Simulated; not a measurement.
# Sr2Bi: computed DOS

```xyz
6
Lattice="-2.5050 2.5050 8.8400 2.5050 -2.5050 8.8400 2.5050 2.5050 -8.8400" Properties=species:S:1:pos:R:3 pbc="T T T"
Sr    0.0000    2.5050    0.0000
Sr    2.5050    0.0000    0.0000
Sr    0.0000    0.0000    5.8167
Sr    0.0000    0.0000   11.8633
Bi    0.0000    0.0000    2.4398
Bi    0.0000    0.0000   15.2402
```

The cell is COD entry 9008355, as deposited and not checked against the literature; nothing was relaxed.

Spin–orbit coupling is left out, though it moves levels of the heavy atoms by tenths of an eV or more.

Level of theory: DFT, PBE, all-electron LAPW, scalar-relativistic.

Sampling and basis: a Γ-centred 6×6×8 k mesh, Fermi–Dirac smearing of 0.05 eV, basis error target 1 meV/atom, no spin polarisation; this mesh doesn't keep the crystal's whole symmetry, which leaves small spurious terms.

States per eV and cell, averaged over 0.6 eV, from -3.4 to 3.6 eV, with energies (bin centres) from the Fermi level; empty bins are left out. 

| E (eV) | total |
| --- | --- |
| -3.2 | 4.22 |
| -2.6 | 4.61 |
| -2.0 | 5.98 |
| -1.4 | 5.16 |
| -0.8 | 1.52 |
| -0.2 | 2.03 |
| 0.4 | 2.52 |
| 1.0 | 7.77 |
| 1.6 | 6.97 |
| 2.2 | 4.68 |
| 2.8 | 7.46 |
| 3.4 | 9.69 |

The run behind this (6 atoms in its input) took 1.8 min (wall time) on 2 threads (processor not recorded). The program was a development build.
